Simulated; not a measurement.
# Relativity in Y

```
Y
1.0
     0.00000    2.55199    2.55199
     2.55199    0.00000    2.55199
     2.55199    2.55199    0.00000
Y
1
Direct
  0.00000 0.00000 0.00000
```

Structure from Materials Project entry mp-9 (possibly hypothetical), not relaxed further.

Spin polarisation is left out, and whether a magnetic state lies lower isn't shown here.

One fixed cell is solved with r²SCAN by LAPW (all electrons) under different relativistic treatments. Pressure is positive in compression.

Numerical set-up: a Γ-centred 12×12×12 k mesh, Fermi–Dirac smearing of 0.03 eV, basis error target 0.25 meV/atom, no spin polarisation.

```json
{"setting": "scalar-relativistic", "P (GPa)": "-0.02"}
{"setting": "non-relativistic", "P (GPa)": "?"}
{"setting": "scalar-relativistic, inner shells corrected to Dirac", "P (GPa)": "-0.02"}
```

Question: Give the missing entry: row "non-relativistic", column "P (GPa)".

Answer: -0.31.

Timing: 3 timed runs behind this took 5.1 to 8.8 s of wall time each, on one thread (processor not recorded). Launch command: `dft run input.yaml --threads 1 --pin off --max-ram 2048MiB --backend cpu --events-out ev --progress --plain --runs-dir out`. The program was a development build.
